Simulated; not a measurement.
ScAs: pressure against volume scale

Results calculated with an electronic-structure code, not measured. Periodic Kohn-Sham DFT of a crystal at fixed atoms, scaled to volume_scale times the given cell; pressure positive in compression, energy less spherical unpolarised free atoms, largest_vzz the field gradient of largest size among the nuclei.

The cell before it is scaled or strained (space group Fm-3m, No. 225):
```
cell vectors (Å)
   0.0000     2.7435     2.7435
   2.7435     0.0000     2.7435
   2.7435     2.7435     0.0000
atoms (fractions of the cell vectors)
Sc  0.00000  0.00000  0.00000
As  0.50000  0.50000  0.50000
```

Settings of every row: method frozen-core PAW; functional LDA; relativity scalar; k mesh 10x10x10; filling fermi-dirac; smearing width 0.03 eV; wave cutoff 420 eV; paw set soft_2.

Atom start moment: 0 on all atoms.

Limits: PAW files made with PBE.

| row | volume scale | V (Å³/atom) | pressure (GPa) |
| --- | --- | --- | --- |
| 1 | 0.94 | 19.411 | -1.18 |
| 2 | 0.96 | 19.824 | -3.078 |
| 3 | 0.98 | 20.237 | ? |
| 4 | 0.99 | 20.443 | -5.568 |
| 5 | 1 | 20.65 | -6.313 |
| 6 | 1.01 | 20.856 | -7.018 |
| 7 | 1.02 | 21.063 | -7.687 |
| 8 | 1.04 | 21.476 | -8.922 |
| 9 | 1.06 | 21.889 | -10.03 |

Question: what pressure should row 3 give?

Worked fit of pressure. Take u = (V_r/V)^(2/3) − 1 with V_r = 20.753 Å³ an atom, which is twice the finite (Eulerian) strain; such expansions in the strain, on which the Birch-Murnaghan equation of state is built, carry the rest volume and the bulk modulus. The shown rows have u = 0.04558, 0.031, 0.01008, 0.00332, -0.0033, -0.00984, -0.02257, -0.03491. Least squares give pressure = −6.6698 + 106.381 × u + 298.14 × u² + 230 × u³ GPa; a parabola predicts inner rows, each left out in turn, worse (root mean square 0.0037 against 0.0011 GPa). The rows lie off it by 0.000, 0.001, -0.001, 0.000, 0.000, 0.001, 0.000, 0.000. The withheld row has u = 0.01693, so the fit gives −6.6698 + 106.381 × (0.01693) + 298.14 × (0.01693)² + 230 × (0.01693)³ = -4.782 GPa.

The calculation gave -4.782 GPa. The fit meets it to the printed digit.

Time and hardware: 9 timed runs behind this (inputs of 2 atoms) took 3 to 15 s of wall time each (median 3.5 s), on one thread of Arm Neoverse V2. Launch command: `dft run input.yaml --threads 1 --pin off --max-ram 3072MiB --backend cpu --events-out ev --progress --plain --runs-dir out`. The hosts were shared, and the program was a development build.
